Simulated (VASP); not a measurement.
A run of VASP 6.6.1 is set up as follows.

INCAR

```
SYSTEM = SiO2
PREC = Accurate
ENCUT = 520
EDIFF = 1E-8
ISMEAR = 0
SIGMA = 0.02
LREAL = .FALSE.
LASPH = .TRUE.
NELM = 80
ALGO = Normal
ISIF = 2
LWAVE = .FALSE.
LCHARG = .FALSE.
LEPSILON = .TRUE.
KPAR = 4
```

KPOINTS

```
Automatic mesh
0
G
  8 8 8
  0 0 0
```

The input POSCAR:

```
SiO2
1.0
   -2.4772904627      2.4772904627      3.6556712422
    2.4772904627     -2.4772904627      3.6556712422
    2.4772904627      2.4772904627     -3.6556712422
Si O
2 4
Direct
    0.7500000000      0.2500000000      0.5000000000
    0.0000000000      0.0000000000      0.0000000000
    0.8750000000      0.0282138700      0.6532138700
    0.7782138700      0.1250000000      0.1532138700
    0.9717861300      0.6250000000      0.8467861300
    0.3750000000      0.2217861300      0.3467861300
```

Potentials or basis: VASP PAW LDA potentials, release 64 (Si, O).

Launch:

```bash
$ cat potpaw_LDA.64/Si/POTCAR potpaw_LDA.64/O/POTCAR > POTCAR
$ mpirun -np 4 vasp_std > vasp.out
```

**Question.** What does it give for the electronic dielectric tensor (diagonal)?

**Answer.** 2.23, 2.23, 2.24.

**Question.** Estimate the Born charges (mean of the diagonal).

**Answer.** Si +3.31; O -1.65 e.

**Question.** Predict the band gap on the k mesh.

**Answer.** 5.70 eV, direct.

Born effective charge tensors (e):
atom 1, Si
```
 3.28  0.37  0.00
-0.37  3.28  0.00
 0.00  0.00  3.35
```
atom 2, Si
```
 3.28 -0.37  0.00
 0.37  3.28  0.00
 0.00  0.00  3.35
```
atom 3, O
```
-1.07  0.00  0.00
 0.00 -2.21  0.89
 0.00  0.87 -1.68
```
atom 4, O
```
-2.21  0.00  0.89
 0.00 -1.07  0.00
 0.87  0.00 -1.68
```
atom 5, O
```
-2.21  0.00 -0.89
 0.00 -1.07  0.00
-0.87  0.00 -1.68
```
atom 6, O
```
-1.07  0.00  0.00
 0.00 -2.21 -0.89
 0.00 -0.87 -1.68
```

A k mesh can miss the band edges. LDA gaps usually lie below the measured ones, often by a third to a half.

The VASP run behind this (6 atoms in its input) needed 6.1 min (wall time) on 4 MPI ranks of Intel Xeon Platinum 8259CL (Skylake/Cascade Lake). The host was shared with other jobs.
